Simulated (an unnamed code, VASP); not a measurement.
**One calculation of K2S, two programs**

```
K S
1.0
     0.00000    3.70694    3.70694
     3.70694    0.00000    3.70694
     3.70694    3.70694    0.00000
K S
2 1
Direct
  0.25000 0.25000 0.25000
  0.75000 0.75000 0.75000
  0.00000 0.00000 0.00000
```

The cell is a database's computed one.

Alike in both runs: task single point; functional HSE(alpha, omega); k mesh 3 × 3 × 3; occupations fermi-dirac, width 0.05 eV; no spin polarisation.

```csv
,VASP,unnamed code
version,VASP 6.6.1,unnamed code
potentials or method,"VASP PAW PBE potentials, release 64 (K_sv, S)",unnamed-code PAW
plane-wave cutoff (eV),520,420
valence electrons in the cell,24,24
```

```tsv
	VASP	unnamed code	unnamed code less VASP
gap on the k mesh at the Fermi level (eV)	2.95	2.95	+0.002
least direct gap on the mesh (eV)	3.11	3.11	+0.005
pressure (GPa)	0.1	0.1	-0.04
```

Caveats: the k mesh is coarse (spacing up to 0.49 Å⁻¹), so the values aren't converged, least of all with exact exchange; the PAW data sets were made with another functional, which shifts forces and pressure a little (VASP); an odd mesh through Γ misses points on the zone boundary, where band edges often lie (VASP); odd divisions of the mesh miss points on the zone boundary, where band edges often lie, so the gap on the mesh can be too wide (unnamed code); the PAW data sets come from PBE, with cores solved anew for the run's functional, which leaves a small shift of forces and pressure (unnamed code); the thresholds are loose for stress (unnamed code).

Time and hardware:

- unnamed code: 7.8 s of wall time on 1 NVIDIA H100 GPU, with 2 threads of an AMD EPYC 7R13 (Zen 3).

Each time is that of a single run on a host shared with other jobs, which can slow it. A time includes anything else that the run computed. The unnamed code was a development build.
